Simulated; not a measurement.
C: levels along high-symmetry lines

```
C
1.0
     1.22813    0.70906   11.06362
    -1.22813    0.70906   11.06362
     0.00000   -1.41812   11.06362
C
4
Cartesian
  0.0000 0.0000 31.4828
  0.0000 0.0000 9.3556
  0.0000 0.0000 23.8353
  0.0000 0.0000 1.7080
```

Atoms are numbered in the order listed.

The cell is the one relaxed in the Materials Project (mp-569304), not relaxed further here; entries there can be hypothetical.

All numbers below come from DFT, r2SCAN, all-electron LAPW, scalar-relativistic.

Settings: a Γ-centred 17×17×17 k mesh, Fermi–Dirac smearing of 0.05 eV, basis error target 1 meV/atom, no spin polarisation.

Points in fractions of the reciprocal vectors of this cell: Γ (0, 0, 0), T (0.5, 0.5, 0.5), H2 (0.831, 0.169, 0.5), H0 (0.5, -0.169, 0.169), L (0.5, 0, 0), S0 (0.335, -0.335, 0), S2 (0.665, 0, 0.335), F (0.5, 0, 0.5). The path joins them by straight lines in the order Γ–T–H2–H0–L–Γ–S0–S2–F; legs that retrace an earlier one aren't tabulated. Energies are in eV from the Fermi level.

(1) Is there a gap?

(2) List the levels between -14 and 6 eV at the symmetry points.

## Answers

(1) None at this level of theory (metallic, semimetallic, or a small gap that the functional closes).

(2) 
Γ: -8.60, -7.69, -3.27 (×2), -3.26 (×2), 3.42, 5.49
T: -8.60, -7.69, -3.27 (×2), -3.26 (×2), 3.80, 4.36
H2: -13.63, -13.58, -13.50, -13.46, -11.19 (×2), -0.36, -0.04, -0.01, 0.32
H0: -13.63, -13.58, -13.50, -13.46, -11.19 (×2), -0.36, -0.04, -0.01, 0.32
L: -6.88, -6.85, -2.74, -2.40, 1.63, 1.98
S0: -13.60, -13.55, -13.52, -13.48, -11.19 (×2), -0.34, -0.04, -0.02, 0.31
S2: -13.60, -13.55, -13.52, -13.48, -11.19 (×2), -0.34, -0.04, -0.02, 0.31
F: -6.88, -6.85, -2.74, -2.40, 1.63, 1.98

Timing: the run behind this (4 atoms in its input) took 6.1 min of wall time on one thread (processor not recorded). The program was a development build.
